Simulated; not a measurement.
PtS:

```
Pt S
1.0
     3.49446    0.00000    0.00000
     0.00000    3.49446    0.00000
     0.00000    0.00000    6.11629
Pt S
2 2
Direct
  0.00000 0.50000 0.00000
  0.50000 0.00000 0.50000
  0.00000 0.00000 0.25000
  0.00000 0.00000 0.75000
```

The cell comes from a database or a generator and needn't be the stable form of this composition.

Base run:

| Item | Value |
| --- | --- |
| Program | unnamed code |
| Functional | PBEsol |
| Potentials or basis | all-electron LAPW, scalar-relativistic |
| Cutoff | 281 eV (chosen from the basis error) |
| Basis error allowed | 0.002 eV/atom |
| k mesh | 8 × 8 × 5 |
| Occupations | fermi-dirac, width 0.05 eV |
| Spin | no spin polarisation |

Its results: band gap on the k mesh 0.45 eV, direct; pressure -3.0 GPa.

The run is repeated on the same cell with these changes: hubbard terms from none to Pt d U = 6 eV. What comes out?

Band gap on the k mesh 1.40 eV, indirect (least direct gap 1.78 eV); pressure -0.5 GPa.

The U term pushes filled and empty states of the shell apart.

Caveats: spin-orbit coupling is left out, which moves the levels of the heavy elements; an odd mesh through Γ misses points on the zone boundary, where band edges often lie; U is the effective U less J, on atomic orbitals that reach past the spheres (some runs).

Run times: of two timed runs behind this (inputs of 4 atoms), the shorter needed 53 s of wall time and the longer 75 s, on 2 threads of Intel Xeon at 2.5 GHz (Skylake/Cascade Lake). Launch command: `dft run input.yaml --threads 2 --pin off --max-ram 8192MiB --backend cpu --events-out ev --progress --plain --runs-dir out`. The hosts were shared, and the program was a development build.
